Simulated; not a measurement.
Crystal: Ti2Ag.

```
Ag Ti
1.0
    -1.47266    1.47266    5.91196
     1.47266   -1.47266    5.91196
     1.47266    1.47266   -5.91196
Ag Ti
1 2
Direct
  0.00000 0.00000 0.00000
  0.67151 0.67151 0.00000
  0.32849 0.32849 0.00000
```

The cell comes from a database or a generator and needn't be the stable form of this composition.

```yaml
Program: an electronic-structure code
Task: single point
Functional: PBEsol
Potentials_or_basis: built-in PAW
Cutoff: "420 eV (not typed: the program's choice for these potentials)"
k_mesh: 13 × 13 × 13
Occupations: fermi-dirac, width 0.05 eV
Spin: no spin polarisation
```

On this cell: pressure -3.4 GPa; largest force under 0.003 eV/Å; band gap on the k mesh none (metal or under the smearing width).

The same run follows on a disturbed copy (atoms moved at random, drawn with an rms of 0.05 Å):

```
Ag Ti
1.0
    -1.47266    1.47266    5.91196
     1.47266   -1.47266    5.91196
     1.47266    1.47266   -5.91196
Ag Ti
1 2
Direct
  0.99293 0.98474 0.97174
  0.67932 0.65597 0.99808
  0.33166 0.31928 0.99689
```

Problem. What does the disturbed cell give?

Solution. The energy (extrapolated to zero smearing) moves by +5.2 meV/atom; pressure -3.4 GPa; largest force 0.327 eV/Å; band gap on the k mesh none (metal or under the smearing width).

Forces in eV/Å, atoms in the order of the input:
```
Ag   0.070  0.166 -0.267
Ti   0.025 -0.178  0.273
Ti  -0.094  0.012 -0.006
```

Stress tensor (GPa, compression positive):
```
-3.42  0.01 -0.18
 0.01 -3.44  0.01
-0.18  0.01 -3.20
```

Caveats: the PAW data sets come from PBE, with cores solved anew for the run's functional, which leaves a small shift of forces and pressure.

Cost: of two timed runs behind this (PBEsol single point; inputs of 3 atoms), the shorter needed 13 s of wall time and the longer 2.3 min, on one thread of Intel Xeon at 2.3 GHz. Launch command: `dft run input.yaml --threads 1 --pin off --max-ram 3584MiB --backend cpu --events-out ev --progress --plain --runs-dir out`. The hosts were shared, and the program was a development build.
